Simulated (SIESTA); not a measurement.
AlAs:

```
CELL_PARAMETERS angstrom
0.00000 2.83040 2.83040
2.83040 0.00000 2.83040
2.83040 2.83040 0.00000
ATOMIC_POSITIONS crystal
As 0.75000 0.75000 0.75000
Al 0.00000 0.00000 0.00000
```

Base run:

```yaml
Program: SIESTA 5.4.2
Functional: PBE
Potentials_or_basis: PseudoDojo 0.4 standard (PBE files)
Basis: DZ (energy shift 0.002 Ry; radii capped at 9.5 bohr)
Grid_cutoff: 500 Ry
Energy_shift: 0.002 Ry
k_mesh: 8 × 8 × 8
Occupations: fermi-dirac, width 0.05 eV
Spin: no spin polarisation
```

Its results: band gap on the k mesh 1.65 eV, indirect (least direct gap 1.95 eV); pressure 5.8 GPa.

The run is repeated on the same cell with these changes: basis from DZ (energy shift 0.002 Ry; radii capped at 9.5 bohr) to TZP (energy shift 0.002 Ry; radii capped at 9.5 bohr). What comes out?

Band gap on the k mesh 1.62 eV, indirect (least direct gap 2.21 eV); pressure 3.6 GPa.

Caveats: semicore shells carry a single zeta, which can move pressures by several GPa and volumes by a few percent; the basis of atomic orbitals isn't converged, which shifts pressures, moduli and gaps; the basis has no polarisation orbitals (some runs).

Of two timed runs behind this (PBE band structure; inputs of 2 atoms), the shorter took 15 s of wall time and the longer 62 s, on one thread of Arm Neoverse V1. The hosts were shared, so the times are rough.
